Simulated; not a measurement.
**AlN: two normal modes frozen in**

How does the energy of AlN (P6_3mc, No. 186; 4 atoms in the cell) change over two coordinates at once? A grid of runs gives the map.

Method: DFT PBE, scalar-relativistic, plane waves, PAW.

**Measured values to compare with.**

From a printed reference work, monograph, for a bulk crystal of AlN: lattice constant a 3.11197 ± 0.00002 Å.

“Self-assembly of well-separated AlN nanowires directly on sputtered metallic TiN films”, 2019, arxiv:1910.07391 quotes, for a bulk crystal of AlN: lattice constant c 4.9808 Å.

The results are compared with them further down.

**1. The structure to begin with**

It takes space group P6_3mc (No. 186, hexagonal). Conventional cell: a = 3.111 Å, b = 3.111 Å, c = 4.978 Å, α = 90.00°, β = 90.00°, γ = 120.00°. Al (site symmetry 3m) has 4 N at 1.89 to 1.92 Å as nearest neighbours. Around N (site symmetry 3m) lie 4 Al at 1.89 to 1.92 Å.

As a file:

```
Al N
1.0
     3.11100    0.00000    0.00000
    -1.55550    2.69421    0.00000
     0.00000    0.00000    4.97800
Al N
2 2
Direct
  0.33333 0.66667 0.00000
  0.66667 0.33333 0.50000
  0.33333 0.66667 0.38500
  0.66667 0.33333 0.88500
```

Source of the structure: the Crystallography Open Database.

**2. Quick check of gap, pressure and forces**

Contents of input.yaml:

```yaml
crystal:
  lattice:
    - [3.1110021516, 0.0, 0.0]
    - [-1.5555010758, 2.6942068945, 0.0]
    - [0.0, 0.0, 4.978]
  atoms:
    - { symbol: Al, position: [0.3333333333, 0.6666666667, 0.0] }
    - { symbol: Al, position: [0.6666666667, 0.3333333333, 0.5] }
    - { symbol: "N", position: [0.3333333333, 0.6666666667, 0.385] }
    - { symbol: "N", position: [0.6666666667, 0.3333333333, 0.885] }
basis:
  ecutwfc: 520.0
kpoints:
  mp_grid: { grid: [6, 6, 4] }
hamiltonian:
  xc: pbe
  pseudopotentials: { kind: paw, paw: { folder: soft_1 } }
scf:
  occupations: { method: gaussian, width: 0.1 }
output:
  forces: true
  stress: true
  eigenvalues: true
```

Started as:

```console
$ dft run input.yaml --threads 1 --pin off --max-ram 2048MiB --backend cpu --events-out ev --progress --plain --runs-dir out
```

Output, shortened:

```text
Warning: RAYON_NUM_THREADS=1 ignored (pool sized by the plan → 1); use --threads N
[...]
Pseudopotentials: kind: paw
Pseudopotential: Al, paw, valence charge 3, recommended cutoff 420 eV (normal), <dir>
Pseudopotential: N, paw, valence charge 5, recommended cutoff 420 eV (normal), <dir>
Functional definition: PBE
[...]
Crystal: 4 atoms, lattice volume = 41.724 Å³
Basis set: ecut = 520 eV, 1105 PW (Γ), exchange–correlation on 48×48×80 points (8 copies of the dense FFT grid, shifted against one another)
Bands: 12, of which v1, the nominal top of the filled ones, is band 8 counted from 1 (7 counted from 0)
Symmetry: 12 space group operations
Space group: P63mc (ITA 186), of the structure as read, at distance tolerance 3.5e-5 Å
[...]
SCF converged after 6 iterations
Free energy (F): -1848.509410 eV
[...]
E sigma→0 (E₀):  -1848.509410 eV
Fermi energy:    9.290027 eV
[...]
--- Forces (eV/Å), atoms counted from 1 ---
  atom   1  Al    -0.00000000    -0.00000000     0.17919917
  atom   2  Al     0.00000000     0.00000000     0.17919917
  atom   3  N     -0.00000000     0.00000000    -0.17912980
  atom   4  N      0.00000000    -0.00000000    -0.17912980
[...]
--- Stress (GPa, compression-positive) ---
        4.583105       0.000000       0.000000
        0.000000       4.583105       0.000000
        0.000000      -0.000000       2.710114
  P = ⅓ Tr σ = 3.9588 GPa (39.588 kbar)
--- Band table (eV; the first three rows and the last of 21) ---
  k-point 0: bands = ["-8.0206", "-5.8777", "1.1917", "6.2693", "6.2693", "6.9182", "6.9182", "7.2125", "11.3676", "13.8342", "17.8214", "18.3063"]
[...]
```

Wall time 8.8 s (1 thread of Intel Xeon Platinum 8259CL at 2.50GHz (Skylake/Cascade Lake), shared host); peak memory 0.36 GiB.

The probe gives pressure 4.0 GPa, largest force 0.18 eV/Å, gap on this mesh 4.16 eV. By this gap the next run takes a mesh of 9×9×6 and a smearing of 0.02 eV.

(Part 1 of 3 ends here.)
